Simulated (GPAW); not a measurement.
Write an ASE script for GPAW 26.7.0 that does the following.

```
Task                : single point
Functional          : PBE
Potentials or basis : GPAW PAW data sets (gpaw-data 1.2.1)
Cutoff              : 600 eV
Basis               : pw
k mesh              : 8 × 8 × 5
Occupations         : gaussian, width 0.025 eV
Spin                : no spin polarisation
Maxiter             : 150
```

The structure of SnS2 (Berndtite-2T) lies in POSCAR:

```
SnS2
1.0
    3.6390000000      0.0000000000      0.0000000000
   -1.8195000000      3.1514664444      0.0000000000
    0.0000000000      0.0000000000      5.8680000000
Sn S
1 2
Direct
    0.0000000000      0.0000000000      0.0000000000
    0.6666666667      0.3333333333      0.7500000000
    0.3333333333      0.6666666667      0.2500000000
```

The input as run:

run.py

```python
from ase.dft.bandgap import bandgap
from ase.io import read, write
from ase.units import GPa
from gpaw import GPAW, PW

atoms = read('POSCAR')

calc = GPAW(mode=PW(600),
            xc='PBE',
            kpts={'size': (8, 8, 5), 'gamma': True},
            occupations={'name': 'methfessel-paxton', 'order': 0, 'width': 0.025},
            nbands=24,
            convergence={'density': 1e-05, 'energy': 1e-05},
            maxiter=150,
            txt='gpaw.txt')
atoms.calc = calc
energy = atoms.get_potential_energy()
forces = atoms.get_forces()
stress = atoms.get_stress()
calc.write('gs.gpw')
write('result.traj', atoms)
print(f'Energy: {energy:.6f} eV')
print('Forces (eV/A):')
print(forces.round(4))
print('Stress (GPa):', (stress / GPa).round(3))
print('Fermi level:', round(calc.get_fermi_level(), 4), 'eV')
print(f'Gap: {bandgap(calc)[0]:.4f} eV, direct: {bandgap(calc, direct=True)[0]:.4f} eV')
```

Potentials or basis: GPAW PAW data sets (gpaw-data 1.2.1), pw.

Run with:

```sh
$ OMP_NUM_THREADS=1 python run.py
```

It gave:

```json
{"Pressure": "4.0 GPa", "Largest force": "0.216 eV/Å", "Band gap on the k mesh": "1.47 eV, indirect (least direct gap 1.96 eV)"}
```

Caveat: spin-orbit coupling is left out, which moves the levels of the heavy elements; an odd mesh through Γ misses points on the zone boundary, where band edges often lie; this functional lacks dispersion, which binds the layers, so the pressure and a relaxed spacing across them are unreliable.

It took 41 s on 1 thread of AMD EPYC 7R43 64-Core Processor (Zen 3) (shared host), peak memory 0.19 GiB.
